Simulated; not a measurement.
# CsCuO₂, a database entry at a rescaled volume

```
Cu O Cs
1.0
     2.60802    6.09038    0.00000
     2.60802   -6.09038    0.00000
     0.00000    0.00000   -5.42588
Cu O Cs
2 4 2
Direct
  0.00000 0.00000 0.75000
  0.00000 0.00000 0.25000
  0.10300 0.89700 0.00000
  0.89700 0.10300 0.50000
  0.89700 0.10300 0.00000
  0.10300 0.89700 0.50000
  0.31900 0.68100 0.75000
  0.68100 0.31900 0.25000
```

Method: r2SCAN, no spin polarisation; PAW, plane waves to 500 eV, 6×6×5 Γ-centred mesh, fermi-dirac occupations (width 0.1 eV), atoms fixed.

(1) Which element gives electrons and which takes them?

(2) What does the stress say?

(3) Is there a gap, and of what kind?

(4) What do density and ELF say about some of the short contacts?

Origin: a database entry at a rescaled volume.

Answers

(1) Bader charges in e: Cs +0.87, Cu +1.19, O -1.03. In the mean Cu gives up most and O takes most.

(2) The pressure is -1.4 GPa (compression positive), so with the atoms held at these fractions the cell would first shrink; the forces are large, so a full relaxation may end otherwise. The principal stresses -3.3, -2.2, 1.2 GPa differ, so its shape would change too.

(3) The gap is 1.23 eV, indirect (the least direct gap found is 1.50 eV).

(4) Cu–O at 1.85 Å: least valence density 0.86 e/Å³ and ELF 0.31 there. Cs–O at 2.96 Å: least valence density 0.12 e/Å³ and ELF 0.05 there, a closed-shell (ionic or weak) contact. Cs–Cu at 3.42 Å: least valence density 0.07 e/Å³ and ELF 0.04 there. Both are smooth PAW fields, read partly inside the augmentation spheres.

Time and hardware: the run behind this (8 atoms in its input) took 89 s of wall time on one thread (processor not recorded). The program was a development build.
